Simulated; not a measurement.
Bi2MoO6 from a database of computed structures, 18 atoms and 160 valence electrons in a cell of about 241 Å³, was run 8 times in a PAW code, each time on 1 × NVIDIA H100 80GB HBM3 with 2 threads of AMD EPYC 7R13 Processor (Zen 3), on a shared host.

```
                   run  k mesh  irreducible k  cutoff (eV)  plane waves  bands  SCF iterations  wall time  peak host memory (GiB)
       relaxation, PBE   4×4×4             21          420         4855     98              60       14 s                     1.3
    relaxation, r2SCAN   4×4×4             21          500         6117     98              61       17 s                     1.4
            bands, PBE   6×6×6             52          420         4697     88               9       12 s                     1.6
  single point, r2SCAN   6×6×6             52          500         6117     88               9       13 s                     2.1
   single point, HSE06   4×4×4             21          420         4697     88              27    3.6 min                     6.2
 single point, PBE+SOC   6×6×6             52          420         4697    176              12       13 s                     1.6
field response, r2SCAN   4×4×4             36          500         6117     98              18    4.6 min                      14
    single point, PBE0   4×4×4             21          420         4697     88              28    3.7 min                     6.3
```

The slowest run (field response, r2SCAN) took about 22 times as long as the quickest (bands, PBE).

Only the levels marked +SOC include spin-orbit coupling.
